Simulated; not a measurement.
Cd:

```xyz
4
Lattice="3.0931 0.0000 0.0000 -1.5465 2.6787 0.0000 0.0000 0.0000 10.4307" Properties=species:S:1:pos:R:3 pbc="T T T"
Cd    1.5465    0.8929    7.8231
Cd    0.0000    0.0000    5.2154
Cd    0.0000    1.7858    2.6077
Cd    0.0000    0.0000    0.0000
```

Base run:

| Item | Value |
| --- | --- |
| Program | unnamed code |
| Functional | r2SCAN |
| Potentials or basis | all-electron LAPW, scalar-relativistic |
| Cutoff | 189 eV (chosen from the basis error) |
| Basis error allowed | 0.002 eV/atom |
| k mesh | 10 × 10 × 3 |
| Occupations | fermi-dirac, width 0.05 eV |
| Spin | no spin polarisation |

Its results: pressure 0.2 GPa.

**Question.** The run is repeated on the same cell with these changes: functional from r2SCAN to LDA. What comes out?

**Answer.** Pressure -4.4 GPa.

Wall time of the runs with 4 atoms in the input: LDA band structure, 25 s; r2SCAN band structure, 29 s. They ran on 2 threads of Arm Neoverse V1. This isn't a like-for-like benchmark. The hosts were shared, and the program was a development build.
